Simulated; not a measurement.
The system is BaP2Rh2.

```
Ba Rh P
1.0
    -1.97503    1.97503    6.39543
     1.97503   -1.97503    6.39543
     1.97503    1.97503   -6.39543
Ba Rh P
1 2 2
Direct
  0.00000 0.00000 0.00000
  0.25000 0.75000 0.50000
  0.75000 0.25000 0.50000
  0.34907 0.34907 0.00000
  0.65093 0.65093 0.00000
```

The cell is a database's computed one.

* Program: an electronic-structure code
* Task: relaxation of cell and atoms
* Functional: revPBE
* Dispersion: D4
* Potentials or basis: built-in PAW
* Cutoff: 420 eV (not typed: the program's choice for these potentials)
* k mesh: 9 × 9 × 9
* Occupations: fermi-dirac, width 0.05 eV
* Spin: no spin polarisation

At the start: volume 19.96 Å³/atom.

**Question.** How do energy, volume and symmetry change on relaxing?

**Answer.** It ends after 5 steps and the volume is 19.14 Å³/atom (-4.1 %); space group I4/mmm (No. 139, to 0.05 Å).

Step by step:
```
step  energy change (eV)  largest force (eV/Å)  volume (Å³)
   1              0.0000                0.3336        99.79
   2             -0.0393                0.2535        93.65
   3             -0.0553                0.0073        95.90
   4             -0.0555                0.0015        95.71
   5             -0.0542                0.0011        95.71
```

Final structure:
```xyz
5
Lattice="-1.9516 1.9516 6.2826 1.9516 -1.9516 6.2826 1.9516 1.9516 -6.2826" Properties=species:S:1:pos:R:3 pbc="T T T"
Ba    0.0000    0.0000    0.0000
Rh    1.9516    0.0000    3.1413
Rh    0.0000    1.9516    3.1413
P     0.0000    0.0000    4.4394
P     0.0000    0.0000    8.1258
```

Caveat: the plane-wave basis is chosen anew once the cell has moved, so the energies of steps on either side of that aren't comparable; pairwise dispersion overbinds metals, which lowers pressure and volume; the PAW data sets come from PBE, with cores solved anew for the run's functional, which leaves a small shift of forces and pressure.

The revPBE+D4 cell relaxation behind this (5 atoms in its input) took 15 s of wall time on 2 threads of AMD EPYC 9R45 (Zen 5), with a peak memory of 0.62 GiB. The command was `dft run input.yaml --threads 2 --pin off --max-ram 5632MiB --backend cpu --events-out ev --progress --plain --runs-dir out`. The host was shared, and the program was a development build.
